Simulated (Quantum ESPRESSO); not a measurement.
# ErC2 (I4/mmm) in Quantum ESPRESSO: convergence with density cutoff

Aim: find how far density cutoff must go before the results for ErC2 settle, at PBE. This setting moves, with any that are tied to it; all else stays.

Everything below comes from runs of Quantum ESPRESSO 7.5. Logs are shortened: lines on timing, memory, paths and dates and some standing lists are left out, and cuts for length are marked.

## (1) The structure

It takes space group I4/mmm (No. 139, tetragonal). Conventional cell: a = 3.626 Å, b = 3.626 Å, c = 6.148 Å, α = 90.00°, β = 90.00°, γ = 90.00°. Er (site symmetry 4/mmm) is surrounded by 10 C at 2.42 to 2.65 Å. C (site symmetry 4mm) is surrounded by 1 C at 1.31 Å.

The cell comes from a database or a generator and needn't be the stable form of this composition.

## (2) With density cutoff 200 Ry

Contents of pw.in:

```
&CONTROL
  calculation = 'scf'
  prefix = 'pwscf'
  outdir = './tmp'
  pseudo_dir = './pseudo'
  tprnfor = .true.
  tstress = .true.
  disk_io = 'nowf'
/
&SYSTEM
  ibrav = 0
  nat = 3
  ntyp = 2
  ecutwfc = 50
  ecutrho = 200
  nbnd = 25
  occupations = 'smearing'
  smearing = 'fd'
  degauss = 0.00367493
  nspin = 2
  starting_magnetization(1) = 0.1364
  starting_magnetization(2) = 0
/
&ELECTRONS
  conv_thr = 6d-10
  electron_maxstep = 120
  mixing_beta = 0.3
/
ATOMIC_SPECIES
Er   167.2590 Er.GGA_PBE-JTH.UPF
C     12.0110 C.GGA_PBE-JTH.UPF
CELL_PARAMETERS angstrom
  -1.8128580000    1.8128580000    3.0740880000
   1.8128580000   -1.8128580000    3.0740880000
   1.8128580000    1.8128580000   -3.0740880000
ATOMIC_POSITIONS crystal
Er     0.0000000000    0.0000000000    0.0000000000
C      0.3938530000    0.3938530000    0.0000000000
C      0.6061470000    0.6061470000    0.0000000000
K_POINTS automatic
8 8 8 0 0 0
```

Potentials or basis: JTH 2.0 PBE.

Command:

```console
$ OMP_NUM_THREADS=1 pw.x -in pw.in > pw.out
```

It took 6 min on 1 thread of Arm Neoverse N1, shared host; peak memory 0.24 GiB.

What came out:

- Free energy: -12555.3820 eV
- Pressure: 7.2 GPa
- Largest force: 1.043 eV/Å
- Band gap on the k mesh: none (metal or under the smearing width)
- Net moment: 2.55 μB per cell
- Absolute moment: 2.67 μB per cell
- Site moments: Er +2.57; C -0.01 μB
- Valence electrons inside the program's atomic spheres: Er 18.54; C 1.33

## (3) With density cutoff 250 Ry

pw.in, as its differences from that of step 2:

```diff
@@ -14,3 +14,3 @@
   ecutwfc = 50
-  ecutrho = 200
+  ecutrho = 250
   nbnd = 25
```

Potentials or basis: JTH 2.0 PBE.

Command:

```console
$ OMP_NUM_THREADS=1 pw.x -in pw.in > pw.out
```

Wall time 6.4 min (1 thread of Arm Neoverse N1, shared host); peak memory 0.28 GiB.

Results:

```yaml
Free_energy: -12555.3534 eV
Pressure: 6.2 GPa
Largest_force: 1.019 eV/Å
Band_gap_on_the_k_mesh: none (metal or under the smearing width)
Net_moment: 2.55 μB per cell
Absolute_moment: 2.67 μB per cell
Site_moments: Er +2.57; C -0.01 μB
Valence_electrons_inside_the_program's_atomic_spheres: Er 18.54; C 1.33
```

## (4) With density cutoff 300 Ry

pw.in, as its differences from that of step 3:

```diff
@@ -14,3 +14,3 @@
   ecutwfc = 50
-  ecutrho = 250
+  ecutrho = 300
   nbnd = 25
```

Command:

```console
$ OMP_NUM_THREADS=1 pw.x -in pw.in > pw.out
```

Wall time 6.6 min (1 thread of Arm Neoverse N1, shared host); peak memory 0.34 GiB.

Results:

| Item | Value |
| --- | --- |
| Free energy | -12555.3667 eV |
| Pressure | 6.1 GPa |
| Largest force | 1.014 eV/Å |
| Band gap on the k mesh | none (metal or under the smearing width) |
| Net moment | 2.55 μB per cell |
| Absolute moment | 2.67 μB per cell |
| Site moments | Er +2.57; C -0.01 μB |
| Valence electrons inside the program's atomic spheres | Er 18.54; C 1.33 |

## (5) With density cutoff 350 Ry

pw.in, as its differences from that of step 4:

```diff
@@ -14,3 +14,3 @@
   ecutwfc = 50
-  ecutrho = 300
+  ecutrho = 350
   nbnd = 25
```

Command:

```console
$ OMP_NUM_THREADS=1 pw.x -in pw.in > pw.out
```

It took 6.7 min on 1 thread of Arm Neoverse N1, shared host; peak memory 0.4 GiB.

What came out:

```yaml
Free_energy: -12555.3684 eV
Pressure: 6.4 GPa
Largest_force: 1.010 eV/Å
Band_gap_on_the_k_mesh: none (metal or under the smearing width)
Net_moment: 2.55 μB per cell
Absolute_moment: 2.67 μB per cell
Site_moments: Er +2.57; C -0.01 μB
Valence_electrons_inside_the_program's_atomic_spheres: Er 18.54; C 1.33
```

## (6) With density cutoff 400 Ry

pw.in, as its differences from that of step 5:

```diff
@@ -14,3 +14,3 @@
   ecutwfc = 50
-  ecutrho = 350
+  ecutrho = 400
   nbnd = 25
```

Potentials or basis: JTH 2.0 PBE.

Command:

```console
$ OMP_NUM_THREADS=1 pw.x -in pw.in > pw.out
```

Run time: 6.9 min. Hardware: 1 thread of Arm Neoverse N1, shared host; peak memory 0.47 GiB.

Results (log left out):

```
Free energy                                           : -12555.3609 eV
Pressure                                              : 6.3 GPa
Largest force                                         : 1.020 eV/Å
Band gap on the k mesh                                : none (metal or under the smearing width)
Net moment                                            : 2.55 μB per cell
Absolute moment                                       : 2.67 μB per cell
Site moments                                          : Er +2.57; C -0.01 μB
Valence electrons inside the program's atomic spheres : Er 18.54; C 1.33
```

## (7) With density cutoff 500 Ry

pw.in, as its differences from that of step 6:

```diff
@@ -14,3 +14,3 @@
   ecutwfc = 50
-  ecutrho = 400
+  ecutrho = 500
   nbnd = 25
```

Command:

```console
$ OMP_NUM_THREADS=1 pw.x -in pw.in > pw.out
```

It took 7.3 min on 1 thread of Arm Neoverse N1, shared host; peak memory 0.6 GiB.

It converged, with:

| Item | Value |
| --- | --- |
| Free energy | -12555.3614 eV |
| Pressure | 6.2 GPa |
| Largest force | 1.020 eV/Å |
| Band gap on the k mesh | none (metal or under the smearing width) |
| Net moment | 2.55 μB per cell |
| Absolute moment | 2.67 μB per cell |
| Site moments | Er +2.57; C -0.01 μB |
| Valence electrons inside the program's atomic spheres | Er 18.54; C 1.33 |

## (8) With density cutoff 600 Ry

pw.in, as its differences from that of step 7:

```diff
@@ -14,3 +14,3 @@
   ecutwfc = 50
-  ecutrho = 500
+  ecutrho = 600
   nbnd = 25
```

Command:

```console
$ OMP_NUM_THREADS=1 pw.x -in pw.in > pw.out
```

Run time: 7.6 min. Hardware: 1 thread of Arm Neoverse N1, shared host; peak memory 0.76 GiB.

It converged, with:

| Property | Result |
| --- | --- |
| Free energy | -12555.3612 eV |
| Pressure | 6.3 GPa |
| Largest force | 1.019 eV/Å |
| Band gap on the k mesh | none (metal or under the smearing width) |
| Net moment | 2.55 μB per cell |
| Absolute moment | 2.67 μB per cell |
| Site moments | Er +2.57; C -0.01 μB |
| Valence electrons inside the program's atomic spheres | Er 18.54; C 1.33 |

## (9) With density cutoff 800 Ry

pw.in, as its differences from that of step 8:

```diff
@@ -14,3 +14,3 @@
   ecutwfc = 50
-  ecutrho = 600
+  ecutrho = 800
   nbnd = 25
```

Potentials or basis: JTH 2.0 PBE.

Command:

```console
$ OMP_NUM_THREADS=1 pw.x -in pw.in > pw.out
```

pw.out:

```text
This program is part of the open-source Quantum ESPRESSO suite
     for quantum simulation of materials; please cite
         "P. Giannozzi et al., J. Phys.:Condens. Matter 21 395502 (2009);
         "P. Giannozzi et al., J. Phys.:Condens. Matter 29 465901 (2017);
         "P. Giannozzi et al., J. Chem. Phys. 152 154105 (2020);
     in publications or presentations arising from this work. More details at

     file Er.GGA_PBE-JTH.UPF: wavefunction(s)  5S 6S 5P 0P 5D 0D 4F 0F renormalized
     file C.GGA_PBE-JTH.UPF: wavefunction(s)  0S 2P 0P renormalized
     Message from routine setup:
     using ibrav=0 with symmetry is DISCOURAGED, use correct ibrav instead

     G-vector sticks info
     --------------------
     sticks:   dense  smooth     PW     G-vecs:    dense   smooth      PW
     Sum        3587     887    327               104205    13015    2815

     Using Slab Decomposition

     bravais-lattice index     =            0
     lattice parameter (alat)  =       7.5643  a.u.
     unit-cell volume          =     272.7096 (a.u.)^3
     number of atoms/cell      =            3
     number of atomic types    =            2
     number of electrons       =        30.00
     number of Kohn-Sham states=           25
     kinetic-energy cutoff     =      50.0000  Ry
     charge density cutoff     =     800.0000  Ry
     scf convergence threshold =      6.0E-10
     mixing beta               =       0.3000
     number of iterations used =            8  plain     mixing
     Exchange-correlation= SLA PW PBX PBC
                           (   1   4   3   4   0   0   0)

     celldm(1)=   7.564318  celldm(2)=   0.000000  celldm(3)=   0.000000
     celldm(4)=   0.000000  celldm(5)=   0.000000  celldm(6)=   0.000000

     crystal axes: (cart. coord. in units of alat)
               a(1) = (  -0.452890   0.452890   0.767972 )
               a(2) = (   0.452890  -0.452890   0.767972 )
               a(3) = (   0.452890   0.452890  -0.767972 )

     reciprocal axes: (cart. coord. in units 2 pi/alat)
               b(1) = ( -0.000000  1.104020  0.651065 )
               b(2) = (  1.104020 -0.000000  0.651065 )
               b(3) = (  1.104020  1.104020  0.000000 )

     PseudoPot. # 1 for Er read from file:
     Er.GGA_PBE-JTH.UPF
     Pseudo is Projector augmented-wave + core cor, Zval = 22.0
     Generated using ATOMPAW code
     Shape of augmentation charge: SINC**2
     Using radial grid of 1115 points,  8 beta functions with:
                l(1) =   0
                l(2) =   0
                l(3) =   1
                l(4) =   1
                l(5) =   2
                l(6) =   2
                l(7) =   3
                l(8) =   3
     Q(r) pseudized with 0 coefficients

     PseudoPot. # 2 for C  read from file:
     C.GGA_PBE-JTH.UPF
     Pseudo is Projector augmented-wave + core cor, Zval =  4.0
     Generated using ATOMPAW code
     Shape of augmentation charge: SINC**2
     Using radial grid of  920 points,  4 beta functions with:
                l(1) =   0
                l(2) =   0
                l(3) =   1
                l(4) =   1
     Q(r) pseudized with 0 coefficients

     atomic species   valence    mass     pseudopotential
     Er               22.00   167.25900     Er( 1.00)
     C                 4.00    12.01100     C ( 1.00)

     Starting magnetic structure
     atomic species   magnetization
     Er              0.136
     C               0.000

     16 Sym. Ops., with inversion, found

   Cartesian axes

     site n.     atom                  positions (alat units)
         1        Er     tau(   1) = (   0.0000000   0.0000000   0.0000000  )
         2        C      tau(   2) = (  -0.0000000  -0.0000000   0.6049362  )
         3        C      tau(   3) = (   0.0000000   0.0000000   0.9310079  )

     number of k points=    59  Fermi-Dirac smearing, width (Ry)=  0.0037
                       cart. coord. in units 2pi/alat
        k(    1) = (   0.0000000   0.0000000   0.0000000), wk =   0.0019531
        k(    2) = (   0.1380026   0.1380026   0.0000000), wk =   0.0078125
        k(    3) = (   0.2760051   0.2760051   0.0000000), wk =   0.0078125
        k(    4) = (   0.4140077   0.4140077   0.0000000), wk =   0.0078125
        k(    5) = (  -0.5520102  -0.5520102   0.0000000), wk =   0.0039062
        k(    6) = (   0.1380026  -0.0000000   0.0813832), wk =   0.0156250
[... 51 lines left out ...]
        k(   58) = (  -0.9660179  -0.1380026   0.0000000), wk =   0.0078125
        k(   59) = (  -1.1040205  -1.1040205  -0.6510654), wk =   0.0019531

     Dense  grid:   104205 G-vectors     FFT dimensions: (  72,  72,  72)

     Smooth grid:    13015 G-vectors     FFT dimensions: (  36,  36,  36)

     Check: negative core charge=   -0.000009
     Generating pointlists ...
     new r_m :   0.2495 (alat units)  1.8876 (a.u.) for type    1
     new r_m :   0.1345 (alat units)  1.0174 (a.u.) for type    2

     Initial potential from superposition of free atoms

     starting charge      29.9961, renormalised to      30.0000
     Starting wfcs are   48 randomized atomic wfcs

     Self-consistent Calculation

     iteration #  1     ecut=    50.00 Ry     beta= 0.30
     Davidson diagonalization with overlap
     ethr =  1.00E-02,  avg # of iterations =  6.8

     total energy              =    -922.73290670 Ry
     estimated scf accuracy    <       0.41446301 Ry

     total magnetization       =     2.27 Bohr mag/cell
     absolute magnetization    =     2.37 Bohr mag/cell

     iteration #  2     ecut=    50.00 Ry     beta= 0.30
     Davidson diagonalization with overlap
     ethr =  1.38E-03,  avg # of iterations =  2.4

     total energy              =    -922.70874639 Ry
     estimated scf accuracy    <       0.41359711 Ry

     total magnetization       =     2.94 Bohr mag/cell
     absolute magnetization    =     3.05 Bohr mag/cell

     iteration #  3     ecut=    50.00 Ry     beta= 0.30
     Davidson diagonalization with overlap
     ethr =  1.38E-03,  avg # of iterations =  1.2

     total energy              =    -922.74236166 Ry
     estimated scf accuracy    <       0.10139996 Ry

     total magnetization       =     2.13 Bohr mag/cell
     absolute magnetization    =     2.17 Bohr mag/cell

     iteration #  4     ecut=    50.00 Ry     beta= 0.30
     Davidson diagonalization with overlap
     ethr =  3.38E-04,  avg # of iterations =  2.8

     total energy              =    -922.77976179 Ry
     estimated scf accuracy    <       0.02212688 Ry

     total magnetization       =     2.59 Bohr mag/cell
     absolute magnetization    =     2.71 Bohr mag/cell

     iteration #  5     ecut=    50.00 Ry     beta= 0.30
     Davidson diagonalization with overlap
     ethr =  7.38E-05,  avg # of iterations =  3.4

     total energy              =    -922.79082902 Ry
     estimated scf accuracy    <       0.00558206 Ry

     total magnetization       =     2.54 Bohr mag/cell
     absolute magnetization    =     2.63 Bohr mag/cell

     iteration #  6     ecut=    50.00 Ry     beta= 0.30
     Davidson diagonalization with overlap
     ethr =  1.86E-05,  avg # of iterations =  4.3

     total energy              =    -922.79882877 Ry
     estimated scf accuracy    <       0.00252555 Ry

     total magnetization       =     2.51 Bohr mag/cell
     absolute magnetization    =     2.62 Bohr mag/cell

     iteration #  7     ecut=    50.00 Ry     beta= 0.30
     Davidson diagonalization with overlap
     ethr =  8.42E-06,  avg # of iterations =  4.3

     total energy              =    -922.79974821 Ry
     estimated scf accuracy    <       0.01223698 Ry

     total magnetization       =     2.41 Bohr mag/cell
     absolute magnetization    =     2.54 Bohr mag/cell
[... 68 lines left out ...]
     total magnetization       =     2.55 Bohr mag/cell
     absolute magnetization    =     2.67 Bohr mag/cell

     iteration # 15     ecut=    50.00 Ry     beta= 0.30
     Davidson diagonalization with overlap
     ethr =  3.57E-09,  avg # of iterations =  2.0

     total energy              =    -922.80197876 Ry
     estimated scf accuracy    <       0.00000026 Ry

     total magnetization       =     2.55 Bohr mag/cell
     absolute magnetization    =     2.67 Bohr mag/cell

     iteration # 16     ecut=    50.00 Ry     beta= 0.30
     Davidson diagonalization with overlap
     ethr =  8.77E-10,  avg # of iterations =  1.9

     total energy              =    -922.80197908 Ry
     estimated scf accuracy    <       0.00000018 Ry

     total magnetization       =     2.55 Bohr mag/cell
     absolute magnetization    =     2.67 Bohr mag/cell

     iteration # 17     ecut=    50.00 Ry     beta= 0.30
     Davidson diagonalization with overlap
     ethr =  5.90E-10,  avg # of iterations =  1.0

     total energy              =    -922.80197916 Ry
     estimated scf accuracy    <       0.00000011 Ry

     total magnetization       =     2.55 Bohr mag/cell
     absolute magnetization    =     2.67 Bohr mag/cell

     iteration # 18     ecut=    50.00 Ry     beta= 0.30
     Davidson diagonalization with overlap
     ethr =  3.65E-10,  avg # of iterations =  1.0

     total energy              =    -922.80197918 Ry
     estimated scf accuracy    <          1.0E-09 Ry

     total magnetization       =     2.55 Bohr mag/cell
     absolute magnetization    =     2.67 Bohr mag/cell

     iteration # 19     ecut=    50.00 Ry     beta= 0.30
     Davidson diagonalization with overlap
     ethr =  3.47E-12,  avg # of iterations =  5.1

     Magnetic moment per site  (integrated on atomic sphere of radius R)
     atom   1 (R=0.250)  charge= 18.5371  magn=  2.5680
     atom   2 (R=0.135)  charge=  1.3266  magn= -0.0055
     atom   3 (R=0.135)  charge=  1.3266  magn= -0.0055

     End of self-consistent calculation

     Number of k-points >= 100: set verbosity='high' to print the bands.

     the Fermi energy is    14.3788 ev

!    total energy              =    -922.80197918 Ry
     total all-electron energy =      -922.801979 Ry
     estimated scf accuracy    <          5.6E-11 Ry
     smearing contrib. (-TS)   =      -0.00225356 Ry
     internal energy E=F+TS    =    -922.79972563 Ry

     The total energy is F=E-TS. E is the sum of the following terms:
     one-electron contribution =    -246.45417020 Ry
     hartree contribution      =      99.07658521 Ry
     xc contribution           =     -39.04564109 Ry
     ewald contribution        =    -263.95279418 Ry
     one-center paw contrib.   =    -472.42370537 Ry

     total magnetization       =     2.55 Bohr mag/cell
     absolute magnetization    =     2.67 Bohr mag/cell

     convergence has been achieved in  19 iterations

     Forces acting on atoms (cartesian axes, Ry/au):

     atom    1 type  1   force =    -0.00000000   -0.00000000    0.00000000
     atom    2 type  2   force =    -0.00000000   -0.00000000    0.03959024
     atom    3 type  2   force =     0.00000000    0.00000000   -0.03959024

     Total force =     0.055989     Total SCF correction =     0.000005

     Computing stress (Cartesian axis) and pressure

          total   stress  (Ry/bohr**3)                   (kbar)     P=       61.89
   0.00049333  -0.00000000  -0.00000000           72.57       -0.00       -0.00
  -0.00000000   0.00049333  -0.00000000           -0.00       72.57       -0.00
  -0.00000000  -0.00000000   0.00027553           -0.00       -0.00       40.53

=------------------------------------------------------------------------------=
   JOB DONE.
=------------------------------------------------------------------------------=
```

Wall time 8.5 min (1 thread of Arm Neoverse N1, shared host); peak memory 1.1 GiB.

Results:

```
Free energy                                           : -12555.3605 eV
Pressure                                              : 6.2 GPa
Largest force                                         : 1.018 eV/Å
Band gap on the k mesh                                : none (metal or under the smearing width)
Net moment                                            : 2.55 μB per cell
Absolute moment                                       : 2.67 μB per cell
Site moments                                          : Er +2.57; C -0.01 μB
Valence electrons inside the program's atomic spheres : Er 18.54; C 1.33
```

## (10) Summary

| density cutoff | energy less the tightest run, at zero smearing (meV/atom) | pressure (GPa) | largest force (eV/Å) | SCF cycles | CPU time (s) | peak memory (GiB) |
| --- | --- | --- | --- | --- | --- | --- |
| 200 Ry | -7.14 | 7.18 | 1.043 | 18 | 360 | 0.24 |
| 250 Ry | 2.37 | 6.16 | 1.019 | 19 | 390 | 0.28 |
| 300 Ry | -2.04 | 6.10 | 1.014 | 19 | 400 | 0.34 |
| 350 Ry | -2.62 | 6.39 | 1.010 | 19 | 400 | 0.4 |
| 400 Ry | -0.12 | 6.34 | 1.020 | 19 | 410 | 0.47 |
| 500 Ry | -0.29 | 6.17 | 1.020 | 19 | 440 | 0.6 |
| 600 Ry | -0.21 | 6.27 | 1.019 | 19 | 460 | 0.76 |
| 800 Ry | 0.00 | 6.19 | 1.018 | 19 | 510 | 1.1 |

Against the tightest run, the energy stays within 1 meV/atom from 400 Ry on; the pressure stays within 0.1 GPa from 500 Ry on; the largest force stays within 0.005 eV/Å from 400 Ry on. The tightest run that finished is the yardstick and may itself not be fully converged.

Caveats: the magnetic or orbital state may not be the lowest; spin-orbit coupling is left out, which moves the levels of the heavy elements; without U or exact exchange the f levels are misplaced, which can close gaps and shift moments and volumes; forces of over 1 eV/Å show positions far from the minimum, so gaps and moduli don't describe the material at rest.
